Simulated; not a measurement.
## HfN: the effect of functional

The system is HfN.

```xyz
2
Lattice="0.0000 2.4871 2.4871 2.4871 0.0000 2.4871 2.4871 2.4871 0.0000" Properties=species:S:1:pos:R:3 pbc="T T T"
Hf    0.0000    0.0000    0.0000
N     1.2436    1.2436    1.2436
```

The cell comes from a database or a generator and needn't be the stable form of this composition.

The cell isn't the ideal one: volume scaled by 1.04.

Alike in all runs:

* Program: an electronic-structure code
* Task: single point
* Potentials or basis: all-electron LAPW, scalar-relativistic
* Cutoff: 381 eV (chosen from the basis error)
* Basis error allowed: 0.001 eV/atom
* k mesh: 9 × 9 × 9
* Occupations: fermi-dirac, width 0.05 eV
* Spin: no spin polarisation

Q: One run gave: pressure -11.6 GPa. Which functional did it use?
A. r2SCAN
B. PBEsol
C. LDA

A: B.

```csv
functional,pressure (GPa)
LDA,-15.8
PBEsol,-11.6
r2SCAN,-9.2
```

Wall times with 2 atoms in the input: LDA single point, 25 s; PBEsol single point, 27 s; r2SCAN single point, 39 s. They ran on one thread of Arm Neoverse V1. Each time covers all that its run computed. The hosts were shared with other jobs. The program was a development build.
